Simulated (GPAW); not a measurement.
Runs of GPAW 26.7.0 on HfN. It takes space group Fm-3m (No. 225, cubic). Conventional cell: a = 4.512 Å, b = 4.512 Å, c = 4.512 Å, α = 90.00°, β = 90.00°, γ = 90.00°. Around Hf (site symmetry m-3m) lie 6 N at 2.26 Å. N (site symmetry m-3m) has 6 Hf at 2.26 Å as nearest neighbours. 

```csv
level,cell,target pressure,gap on the mesh (eV),pressure (GPa),relaxed volume (Å³/atom)
PBEsol+D3(BJ),relaxed,-,none,0.1,11.20
PBEsol,relaxed,-,none,0.0,11.42
PBEsol+D3,relaxed,-,none,0.1,(a)
PBEsol+D4,relaxed,-,none,0.0,11.31
PBEsol,relaxed to 30 GPa,30 GPa,none,29.9,-
PBEsol,relaxed to 10 GPa,10 GPa,none,10.3,-
PBEsol,relaxed to 5 GPa,5 GPa,none,5.1,-
```

Alike in all rows: task relaxation of cell and atoms; potentials or basis PAW data sets generated in the run's folder for this functional, pw; no spin polarisation; k mesh 10 × 10 × 10; cutoff (eV) 800; smearing fermi-dirac 0.05 eV.

Question: Fill in the values left out.

Answer: (a) 11.23.

Caveats: the real-space grid changes only in steps as the cell moves; pairwise dispersion overbinds metals, which lowers pressure and volume (some runs).

A k mesh can miss the band edges, and the runs leave out spin-orbit coupling on Hf.

A gap of «none» marks a metal or a gap under the smearing width.

Wall-clock times with 2 atoms in the input: PBEsol+D3 cell relaxation, 50 s; PBEsol+D3(BJ) cell relaxation, 51 s; PBEsol cell relaxation (4 runs), 50 to 86 s each; PBEsol+D4 cell relaxation, 1.7 min. They ran on one thread of Arm Neoverse V1 or Arm Neoverse V2. The times give a sense of scale, and aren't a controlled comparison. The hosts were shared, so the times are rough.
